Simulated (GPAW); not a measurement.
Runs of GPAW 26.7.0 on ScAs. The structure is cubic, space group Fm-3m (No. 225). Conventional cell: a = 5.464 Å, b = 5.464 Å, c = 5.464 Å, α = 90.00°, β = 90.00°, γ = 90.00°. Around As (site symmetry m-3m) lie 6 Sc at 2.73 Å. Sc (site symmetry m-3m) is surrounded by 6 As at 2.73 Å. 

| task | level | potentials or basis | spin | band path | band points | spin axis theta (degrees) | spin axis phi (degrees) | soc after scf | pressure (GPa) | V0 of scaled cells (Å³/atom) | B0 (GPa) |
| --- | --- | --- | --- | --- | --- | --- | --- | --- | --- | --- | --- |
| band structure | PBE | PAW data sets generated in the run's folder for this functional, pw | off | GXWKGLUWLK,UX | 60 | - | - | - | 0.9 | - | - |
| equation of state | PBEsol+D3 | PAW data sets generated in the run's folder for this functional, pw | off | - | - | - | - | - | - | 19.45 | 94 |
| band structure | PBE | GPAW PAW data sets (gpaw-data 1.2.1), pw | SOC, no magnetisation | GXWKGLUWLK,UX | 100 | 90 | 45 | second variation | 0.9 | - | - |
| equation of state | revPBE+D3 | the program's PAW data sets (release 1.2.1) made for this functional, pw | off | - | - | - | - | - | - | (a) | 84 |

Alike in all rows: cell as given; k mesh 8 × 8 × 8; cutoff (eV) 600; smearing fermi-dirac 0.05 eV.

Estimate the missing entries.

(a) 20.35.

Caveats: spin-orbit coupling was added after a scalar SCF, so levels and gaps hold it while energy, forces, pressure and moments don't (some runs).

Wall-clock times with 2 atoms in the input: PBE band structure (2 runs), 21 to 28 s each; PBEsol+D3 equation of state, 56 s; revPBE+D3 equation of state, 58 s. They ran on one thread of Intel Xeon Platinum 8581C (Emerald Rapids). The times give a sense of scale, and aren't a controlled comparison. The hosts were shared with other jobs.
